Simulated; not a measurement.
Band table of EuZn

```
Eu Zn
1.0
     3.74120    0.00000    0.00000
     0.00000    3.74120    0.00000
     0.00000    0.00000    3.74120
Eu Zn
1 1
Direct
  0.00000 0.00000 0.00000
  0.50000 0.50000 0.50000
```

Atom numbers follow the list: Eu1, Zn2.

Structure from Materials Project entry mp-1261 (possibly hypothetical), not relaxed further.

Semilocal functionals without a Hubbard term describe localised f shells poorly; where the shell is localised, the real material differs.

The magnetic state is the one reached from the start moments; no search over orders was made, so it needn't be the ground state.

Spin–orbit coupling is left out, though it moves levels of the heavy atoms by tenths of an eV or more.

All numbers below come from DFT, PBE, all-electron LAPW, scalar-relativistic.

The runs use a Γ-centred 10×10×10 k mesh, Fermi–Dirac smearing of 0.03 eV, basis error target 0.5 meV/atom, spin-polarised from start moments Eu1 7 μB, ending with a cell moment of 6.99 μB.

Path points, in fractions of the reciprocal vectors: Γ (0.000, 0.000, 0.000), X (0.000, 0.500, 0.000), M (0.500, 0.500, 0.000), R (0.500, 0.500, 0.500). Levels in eV from the Fermi level, spin up; bands 14 to 34, counted from the lowest band of the run. The gap is zero.

```
# k(1/Å) point b14 b15 b16 b17 b18 b19 b20 b21 b22 b23 b24 b25 b26 b27 b28 b29 b30 b31 b32 b33 b34
0.000 Γ -19.91 -19.91 -19.91 -7.00 -7.00 -6.86 -6.86 -6.86 -6.49 -0.39 -0.39 -0.39 -0.35 -0.35 -0.35 -0.31 0.29 0.29 4.66 4.66 4.66
0.105 - -19.92 -19.91 -19.91 -7.00 -7.00 -6.86 -6.86 -6.86 -6.43 -0.40 -0.38 -0.38 -0.36 -0.35 -0.35 -0.31 0.28 0.31 4.13 4.13 4.44
0.210 - -19.97 -19.90 -19.90 -7.00 -6.98 -6.87 -6.87 -6.86 -6.27 -0.42 -0.38 -0.38 -0.37 -0.34 -0.34 -0.31 0.22 0.36 3.55 3.55 4.04
0.315 - -20.03 -19.90 -19.90 -6.99 -6.96 -6.87 -6.87 -6.86 -6.00 -0.47 -0.38 -0.37 -0.37 -0.33 -0.33 -0.31 0.00 0.44 3.03 3.03 3.84
0.420 - -20.11 -19.89 -19.89 -6.99 -6.93 -6.87 -6.87 -6.86 -5.64 -0.67 -0.39 -0.36 -0.36 -0.32 -0.32 -0.32 -0.27 0.54 2.57 2.57 3.99
0.525 - -20.18 -19.89 -19.89 -6.98 -6.91 -6.88 -6.88 -6.86 -5.20 -1.23 -0.40 -0.36 -0.35 -0.35 -0.32 -0.30 -0.30 0.64 2.19 2.19 4.47
0.630 - -20.24 -19.88 -19.88 -6.97 -6.88 -6.88 -6.88 -6.85 -4.69 -1.90 -0.41 -0.39 -0.34 -0.34 -0.32 -0.28 -0.28 0.73 1.91 1.91 5.00
0.735 - -20.28 -19.88 -19.88 -6.97 -6.88 -6.88 -6.87 -6.85 -4.16 -2.56 -0.41 -0.40 -0.34 -0.34 -0.32 -0.26 -0.26 0.80 1.74 1.74 5.02
0.840 X -20.29 -19.88 -19.88 -6.97 -6.88 -6.88 -6.87 -6.85 -3.81 -2.95 -0.42 -0.40 -0.34 -0.34 -0.32 -0.25 -0.25 0.82 1.68 1.68 5.03
0.945 - -20.29 -19.89 -19.87 -6.96 -6.89 -6.88 -6.86 -6.86 -3.82 -2.88 -0.42 -0.40 -0.34 -0.33 -0.33 -0.25 -0.25 0.87 1.61 1.72 4.92
1.050 - -20.29 -19.93 -19.87 -6.96 -6.90 -6.89 -6.86 -6.86 -3.82 -2.67 -0.43 -0.40 -0.36 -0.34 -0.32 -0.26 -0.25 1.01 1.42 1.84 4.65
1.155 - -20.28 -19.99 -19.86 -6.95 -6.93 -6.90 -6.88 -6.84 -3.83 -2.34 -0.45 -0.40 -0.37 -0.36 -0.31 -0.27 -0.25 1.19 1.19 2.04 4.30
1.260 - -20.26 -20.06 -19.86 -6.95 -6.95 -6.90 -6.89 -6.83 -3.83 -1.92 -0.48 -0.39 -0.39 -0.37 -0.30 -0.27 -0.25 0.94 1.36 2.29 3.94
1.365 - -20.25 -20.12 -19.85 -6.97 -6.95 -6.91 -6.90 -6.80 -3.84 -1.45 -0.51 -0.40 -0.39 -0.39 -0.28 -0.25 -0.25 0.74 1.40 2.58 3.63
1.470 - -20.24 -20.18 -19.85 -6.99 -6.95 -6.92 -6.91 -6.79 -3.84 -0.97 -0.55 -0.40 -0.40 -0.38 -0.26 -0.25 -0.20 0.59 1.25 2.87 3.39
1.574 - -20.23 -20.22 -19.84 -7.00 -6.95 -6.92 -6.92 -6.77 -3.84 -0.66 -0.58 -0.41 -0.38 -0.38 -0.26 -0.25 0.02 0.50 0.90 3.09 3.23
1.679 M -20.23 -20.23 -19.84 -7.01 -6.95 -6.92 -6.92 -6.77 -3.84 -0.59 -0.59 -0.41 -0.38 -0.38 -0.25 -0.24 0.43 0.47 0.47 3.18 3.18
1.828 - -20.22 -20.22 -19.84 -7.00 -6.95 -6.92 -6.92 -6.78 -3.84 -0.73 -0.58 -0.41 -0.39 -0.37 -0.26 -0.25 -0.08 0.46 1.10 3.06 3.23
1.976 - -20.19 -20.19 -19.85 -6.98 -6.95 -6.91 -6.90 -6.80 -3.96 -1.06 -0.54 -0.41 -0.39 -0.37 -0.27 -0.26 -0.21 0.44 1.55 2.83 3.38
2.125 - -20.15 -20.13 -19.86 -6.95 -6.94 -6.90 -6.88 -6.84 -4.34 -1.08 -0.49 -0.41 -0.37 -0.37 -0.28 -0.28 -0.20 0.40 1.73 2.65 3.61
2.273 - -20.09 -20.07 -19.87 -6.96 -6.92 -6.89 -6.88 -6.87 -4.94 -0.77 -0.44 -0.40 -0.36 -0.36 -0.30 -0.30 -0.09 0.36 1.75 2.65 3.91
2.422 - -20.03 -20.01 -19.89 -6.97 -6.93 -6.89 -6.88 -6.86 -5.55 -0.52 -0.41 -0.38 -0.36 -0.35 -0.32 -0.32 0.18 0.33 1.92 2.86 4.23
2.570 - -19.97 -19.96 -19.90 -6.99 -6.97 -6.87 -6.87 -6.86 -6.05 -0.43 -0.40 -0.37 -0.37 -0.35 -0.34 -0.31 0.31 0.33 2.59 3.29 4.54
2.719 - -19.92 -19.92 -19.91 -7.00 -7.00 -6.87 -6.87 -6.86 -6.37 -0.40 -0.39 -0.38 -0.36 -0.35 -0.35 -0.31 0.29 0.31 3.67 3.93 4.69
2.867 Γ -19.91 -19.91 -19.91 -7.00 -7.00 -6.86 -6.86 -6.86 -6.49 -0.39 -0.39 -0.39 -0.35 -0.35 -0.35 -0.31 0.29 0.29 4.66 4.66 4.66
3.049 - -19.92 -19.92 -19.92 -6.99 -6.99 -6.87 -6.87 -6.86 -6.32 -0.40 -0.39 -0.39 -0.35 -0.35 -0.35 -0.31 0.31 0.31 3.33 4.09 4.09
3.231 - -19.96 -19.95 -19.95 -6.96 -6.96 -6.87 -6.87 -6.87 -5.84 -0.44 -0.39 -0.39 -0.36 -0.36 -0.34 -0.32 0.38 0.38 2.10 3.38 3.38
3.412 - -20.02 -20.00 -20.00 -6.93 -6.93 -6.89 -6.89 -6.89 -5.16 -0.49 -0.43 -0.43 -0.36 -0.36 -0.33 -0.32 0.43 0.43 1.35 2.76 2.76
3.594 - -20.07 -20.05 -20.05 -6.92 -6.90 -6.90 -6.88 -6.88 -4.41 -0.52 -0.52 -0.50 -0.37 -0.37 -0.36 -0.30 0.27 0.27 1.20 2.61 2.61
3.776 - -20.12 -20.10 -20.10 -6.95 -6.91 -6.91 -6.84 -6.84 -3.74 -0.75 -0.75 -0.47 -0.38 -0.37 -0.37 -0.29 -0.03 -0.03 1.61 3.04 3.04
3.958 - -20.15 -20.15 -20.15 -6.95 -6.91 -6.91 -6.80 -6.80 -3.12 -1.13 -1.13 -0.52 -0.38 -0.37 -0.37 -0.27 -0.19 -0.19 1.66 3.58 3.83
4.140 - -20.18 -20.17 -20.17 -6.93 -6.92 -6.92 -6.78 -6.78 -2.41 -1.44 -1.44 -0.81 -0.38 -0.38 -0.38 -0.26 -0.25 -0.25 0.70 4.71 4.80
4.321 R -20.18 -20.18 -20.18 -6.92 -6.92 -6.92 -6.77 -6.77 -1.56 -1.56 -1.56 -1.56 -0.38 -0.38 -0.38 -0.26 -0.26 -0.26 0.34 5.53 5.53
4.470 - -20.19 -20.17 -20.17 -6.92 -6.92 -6.92 -6.78 -6.77 -2.26 -1.48 -1.48 -0.92 -0.38 -0.38 -0.38 -0.26 -0.25 -0.25 0.58 4.80 4.84
4.618 - -20.20 -20.14 -20.14 -6.94 -6.92 -6.91 -6.80 -6.78 -2.85 -1.29 -1.27 -0.58 -0.38 -0.37 -0.37 -0.26 -0.22 -0.22 1.35 3.67 3.91
4.767 - -20.22 -20.10 -20.09 -6.96 -6.92 -6.91 -6.84 -6.79 -3.29 -1.17 -0.96 -0.46 -0.38 -0.38 -0.37 -0.27 -0.18 -0.15 2.45 2.87 3.04
4.915 - -20.24 -20.04 -20.03 -6.96 -6.91 -6.90 -6.88 -6.81 -3.58 -1.36 -0.66 -0.42 -0.38 -0.38 -0.36 -0.27 -0.20 0.06 2.30 2.78 3.11
5.064 - -20.26 -19.98 -19.97 -6.95 -6.91 -6.90 -6.89 -6.83 -3.74 -1.86 -0.51 -0.40 -0.37 -0.36 -0.35 -0.27 -0.24 0.50 1.68 2.70 3.35
5.212 - -20.28 -19.93 -19.92 -6.94 -6.92 -6.89 -6.87 -6.85 -3.81 -2.41 -0.45 -0.40 -0.35 -0.35 -0.34 -0.27 -0.25 1.03 1.22 2.18 4.16
5.361 - -20.29 -19.89 -19.89 -6.96 -6.89 -6.88 -6.86 -6.86 -3.82 -2.81 -0.42 -0.40 -0.34 -0.34 -0.33 -0.26 -0.25 0.92 1.49 1.81 4.80
5.509 X -20.29 -19.88 -19.88 -6.97 -6.88 -6.88 -6.87 -6.85 -3.81 -2.95 -0.42 -0.40 -0.34 -0.34 -0.32 -0.25 -0.25 0.82 1.68 1.68 5.03
6.697 R -20.18 -20.18 -20.18 -6.92 -6.92 -6.92 -6.77 -6.77 -1.56 -1.56 -1.56 -1.56 -0.38 -0.38 -0.38 -0.26 -0.26 -0.26 0.34 5.53 5.53
6.802 - -20.19 -20.19 -20.17 -6.92 -6.92 -6.92 -6.77 -6.77 -2.07 -1.52 -1.52 -1.08 -0.38 -0.38 -0.37 -0.26 -0.26 -0.26 0.45 4.87 5.44
6.907 - -20.19 -20.19 -20.14 -6.93 -6.92 -6.92 -6.79 -6.77 -2.54 -1.40 -1.40 -0.74 -0.38 -0.38 -0.37 -0.26 -0.24 -0.24 0.83 3.87 5.20
7.011 - -20.20 -20.20 -20.08 -6.94 -6.92 -6.92 -6.82 -6.77 -2.94 -1.21 -1.21 -0.56 -0.38 -0.38 -0.36 -0.26 -0.21 -0.21 1.48 2.92 4.86
7.116 - -20.21 -20.21 -20.02 -6.96 -6.92 -6.92 -6.86 -6.77 -3.27 -0.99 -0.99 -0.48 -0.38 -0.38 -0.35 -0.25 -0.15 -0.15 2.09 2.31 4.45
7.221 - -20.22 -20.22 -19.95 -6.98 -6.92 -6.92 -6.89 -6.77 -3.52 -0.79 -0.79 -0.44 -0.38 -0.38 -0.33 -0.25 -0.02 -0.02 1.40 3.24 4.02
7.326 - -20.22 -20.22 -19.89 -6.99 -6.92 -6.92 -6.92 -6.77 -3.70 -0.66 -0.66 -0.42 -0.38 -0.38 -0.30 -0.25 0.18 0.18 0.88 3.61 3.61
7.431 - -20.23 -20.23 -19.85 -7.00 -6.95 -6.92 -6.92 -6.77 -3.80 -0.61 -0.61 -0.42 -0.38 -0.38 -0.27 -0.24 0.38 0.38 0.55 3.30 3.30
7.536 M -20.23 -20.23 -19.84 -7.01 -6.95 -6.92 -6.92 -6.77 -3.84 -0.59 -0.59 -0.41 -0.38 -0.38 -0.25 -0.24 0.43 0.47 0.47 3.18 3.18
```

Timing: the run behind this (2 atoms in its input) took 38 s of wall time on one thread (processor not recorded). The program was a development build.
